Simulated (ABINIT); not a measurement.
Crystal: TiAs.

```
As Ti
1.0
     3.68019    0.00000    0.00000
    -1.84009    3.18714    0.00000
     0.00000    0.00000    6.02367
As Ti
2 2
Direct
  0.33333 0.66667 0.25000
  0.66667 0.33333 0.75000
  0.00000 0.00000 0.00000
  0.00000 0.00000 0.50000
```

The cell is a database's computed one.

* Program: ABINIT 10.8.3 (patched build)
* Task: relaxation of cell and atoms
* Functional: PBEsol
* Potentials or basis: PseudoDojo NC SR PBEsol v0.4.1 standard
* Cutoff: 1143 eV
* k mesh: 6 × 6 × 4
* Occupations: fermi-dirac, width 0.05 eV
* Spin: no spin polarisation

At the start: pressure -3.6 GPa; volume 17.66 Å³/atom.

Problem. How do energy, volume and symmetry change on relaxing?

Solution. Over 6 steps the energy falls by 8.0 meV/atom and the volume is 17.10 Å³/atom (-3.2 %); space group P6_3/mmc (No. 194, to 0.05 Å).

Step by step:
```csv
step,energy change (eV),largest force (eV/Å),pressure (GPa),volume (Å³)
1,0.0000,0.0000,-3.60,70.65
2,-0.0152,0.0000,-2.33,69.88
3,-0.0275,0.0000,0.28,68.39
4,-0.0284,0.0000,0.26,68.39
5,-0.0321,0.0000,0.01,68.38
6,-0.0321,0.0000,0.00,68.38
```

Final structure:
```cif
data_structure
_symmetry_space_group_name_H-M 'P 1'
_symmetry_Int_Tables_number 1
_cell_length_a 3.6100
_cell_length_b 3.6100
_cell_length_c 6.0589
_cell_angle_alpha 90.000
_cell_angle_beta 90.000
_cell_angle_gamma 120.000
_cell_volume 68.38
loop_
_atom_site_label
_atom_site_type_symbol
_atom_site_fract_x
_atom_site_fract_y
_atom_site_fract_z
_atom_site_occupancy
As1 As 0.33333 0.66667 0.25000 1
As2 As 0.66667 0.33333 0.75000 1
Ti1 Ti 0.00000 0.00000 0.00000 1
Ti2 Ti 0.00000 0.00000 0.50000 1
```
